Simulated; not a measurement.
# Sr₃Ti₂O₇ stretched along one axis: stress and gap

Cell: a COD entry, ions relaxed with PBE at fixed cell.

```
Sr Ti O
1.0
    -1.94950    1.94950   10.20000
     1.94950   -1.94950   10.20000
     1.94950    1.94950  -10.20000
Sr Ti O
3 2 7
Direct
  0.50000 0.50000 0.00000
  0.31530 0.31530 0.00000
  0.68470 0.68470 0.00000
  0.09785 0.09785 0.00000
  0.90215 0.90215 0.00000
  0.00000 0.00000 0.00000
  0.19418 0.19418 0.00000
  0.80582 0.80582 0.00000
  0.59633 0.09633 0.50000
  0.09633 0.59633 0.50000
  0.40367 0.90367 0.50000
  0.90367 0.40367 0.50000
```

Sites (sets of like atoms) are named by element and the number of their first atom in this list.

Method: Kohn–Sham DFT, PBE, plane waves and PAW, scalar-relativistic, 420 eV cutoff, Γ-centred 11×11×11 k-points, Fermi–Dirac smearing 0.02 eV.

The cell is stretched along z (the third Cartesian axis of the run's cell), x and y held, and the ions relax again each time. Tension counts as positive.

| strain along z (%) | stress along z (GPa) | stress along x (GPa) | gap on the k-mesh (eV) |
| --- | --- | --- | --- |
| -3 | -11.5 | -6.5 | 1.95 |
| -2 | -8.2 | -5.4 | 1.96 |
| -1 | -5.1 | -4.3 | 1.96 |
| 0 | -2.4 | -3.4 | 1.97 |
| +1 | ? | ? | ? |
| +2 | 2.4 | -1.6 | 1.98 |
| +3 | 4.4 | -0.9 | 1.98 |

(1) Estimate the row at +1 % from the others.

## Answers

(1) stress along z (GPa): 0.1; stress along x (GPa): -2.5; gap on the k-mesh (eV): 1.98. Worked: parabolas through the other 6 rows give 0.2 and -2.5 GPa at +1 %. Their slopes at zero strain are 265 GPa (the stiffness along z) and 93 GPa (the coupling of z to x). They hold at this cell, where the calculated pressure is 3.0 GPa. The gap opens by 6 meV per per cent of stretch between the rows next to zero strain; the parabola gives 1.98 eV for the withheld row.

PBE gaps are too small, by a third to a half in many semiconductors; their changes with strain are better.

All values belong to this cell and structure model.

Run times: 7 timed runs behind this (inputs of 12 atoms) took 79 s to 2.1 min of wall time each (median 92 s), on 4 threads of Arm Neoverse V1. Launch command: `dft run input.yaml --threads 4 --pin off --max-ram 8192MiB --backend cpu --events-out ev --progress --plain --runs-dir out`. The hosts were shared, so the times are rough. The program was a development build.
